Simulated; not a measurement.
## Al2O3 with an O vacancy: Gradients around a point defect

Defect: an O vacancy, cell charge +2, 39 atoms; a supercell of Al2O3 (corundum type, R-3c) built from a refined structure from the COD, with the ions relaxed around the defect (PBE).

Space group C2 (No. 5); a = 10.2604, b = 9.5210, c = 6.9987 Å, β = 95.85°.

```csv
site,Wyckoff,site symmetry,x,y,z
Al1,4c,1,0.3530,0.9983,0.3957
Al2,4c,1,0.8558,0.0028,0.4091
Al3,4c,1,0.6095,0.2613,0.8875
Al4,4c,1,0.6022,0.7497,0.8960
Al9,4c,1,0.6683,0.9902,0.1149
Al10,4c,1,0.1438,0.0004,0.1078
Al11,4c,1,0.3984,0.7525,0.6004
Al12,4c,1,0.3971,0.2473,0.6029
O17,2a,2,0.5000,0.5989,0.0000
O18,4c,1,0.2486,0.8468,0.4978
O20,4c,1,0.6730,0.0752,0.3476
O21,4c,1,0.1728,0.0775,0.3455
O22,4c,1,0.4213,0.8295,0.8478
O23,4c,1,0.4251,0.3160,0.8544
O28,2b,2,0.5000,0.9035,0.5000
O29,2b,2,0.5000,0.3993,0.5000
O30,4c,1,0.7433,0.1524,0.0002
O32,4c,1,0.3274,0.9258,0.1457
O33,4c,1,0.8348,0.9310,0.1593
O34,4c,1,0.5741,0.1693,0.6607
O35,4c,1,0.5762,0.6748,0.6528
```

One atom of each set is listed; the run and its k-mesh use a cell of 39 atoms with edges of 7.00, 7.00, 7.00 Å.

The vacancy sits at fractional position (0.5000, 0.0967, 0.0000).

The numbers come from a DFT calculation (PBE, plane waves and PAW (field gradients read without the response of the frozen cores, which leaves them typically 4 to 6 % off), scalar-relativistic, 420 eV cutoff, Γ-centred 4×4×4 k-points, Fermi–Dirac smearing 0.01 eV, cell charge +2).

C_Q = eQV_zz/h, which is 24.18 MHz for Q = 1 b and V_zz = 10²¹ V/m²; η = (V_xx − V_yy)/V_zz.

Moments used: Q(27Al) = 146.6 mb; Q(17O) = -25.58 mb.

Q: What gradients do the nuclei at and around the defect feel?

A: The run is not spin-polarised.

```json
{"site": "Al9", "atoms alike": "2", "distance (Å)": "2.09", "V_zz (10²¹ V/m²)": "2.91", "η": "0.19", "C_Q (MHz)": "10.3"}
{"site": "Al3", "atoms alike": "2", "distance (Å)": "2.13", "V_zz (10²¹ V/m²)": "2.10", "η": "0.22", "C_Q (MHz)": "7.45"}
{"site": "O23", "atoms alike": "2", "distance (Å)": "2.41", "V_zz (10²¹ V/m²)": "-5.13", "η": "0.52", "C_Q (MHz)": "3.17"}
{"site": "O30", "atoms alike": "2", "distance (Å)": "2.55", "V_zz (10²¹ V/m²)": "-5.59", "η": "0.77", "C_Q (MHz)": "3.46"}
{"site": "O34", "atoms alike": "2", "distance (Å)": "2.66", "V_zz (10²¹ V/m²)": "-3.82", "η": "0.69", "C_Q (MHz)": "2.36"}
{"site": "O32", "atoms alike": "2", "distance (Å)": "2.68", "V_zz (10²¹ V/m²)": "-2.44", "η": "0.66", "C_Q (MHz)": "1.51"}
{"site": "O22", "atoms alike": "2", "distance (Å)": "2.84", "V_zz (10²¹ V/m²)": "-3.17", "η": "0.79", "C_Q (MHz)": "1.96"}
{"site": "O20", "atoms alike": "2", "distance (Å)": "2.87", "V_zz (10²¹ V/m²)": "-4.61", "η": "0.52", "C_Q (MHz)": "2.85"}
{"site": "Al12", "atoms alike": "2", "distance (Å)": "3.21", "V_zz (10²¹ V/m²)": "1.19", "η": "0.58", "C_Q (MHz)": "4.22"}
{"site": "Al1", "atoms alike": "2", "distance (Å)": "3.42", "V_zz (10²¹ V/m²)": "0.69", "η": "0.69", "C_Q (MHz)": "2.45"}
{"site": "Al4", "atoms alike": "2", "distance (Å)": "3.56", "V_zz (10²¹ V/m²)": "1.21", "η": "0.73", "C_Q (MHz)": "4.28"}
{"site": "O33", "atoms alike": "2", "distance (Å)": "3.83", "V_zz (10²¹ V/m²)": "-3.38", "η": "0.75", "C_Q (MHz)": "2.09"}
{"site": "Al2", "atoms alike": "2", "distance (Å)": "4.49", "V_zz (10²¹ V/m²)": "0.54", "η": "0.84", "C_Q (MHz)": "1.93"}
{"site": "O35", "atoms alike": "2", "distance (Å)": "4.80", "V_zz (10²¹ V/m²)": "-3.90", "η": "0.75", "C_Q (MHz)": "2.42"}
```

The nearest sites are listed, then the nearest (where missing) and the farthest of each element: 14 of 21 sites, with |V_zz| up to 4.48 on the others.

In the pure host the sites of Al and O aren't cubic and carry a gradient already, which isn't given here, so their values aren't the defect's effect alone.

The defect repeats with the cell of 39 atoms, so it feels its images. O33 and O35 lie about as near to a second image as to the first, so V_zz and η there (zeros too) aren't those beside a lone defect. A uniform background compensates the cell's charge. The cell keeps the host's lattice, and with the defect in it the PBE pressure is 14 GPa (in a charged cell this depends on the convention for the mean potential).

Timing: the run behind this (39 atoms in its input) needed 35 s (wall time) on 4 threads of AMD EPYC 9R45 (Zen 5), with a peak memory of 1.9 GiB. The command was `dft run input.yaml --threads 4 --pin off --max-ram 8192MiB --backend cpu --events-out ev --progress --plain --runs-dir out`. The machine was shared, so the time is rough. The program was a development build.
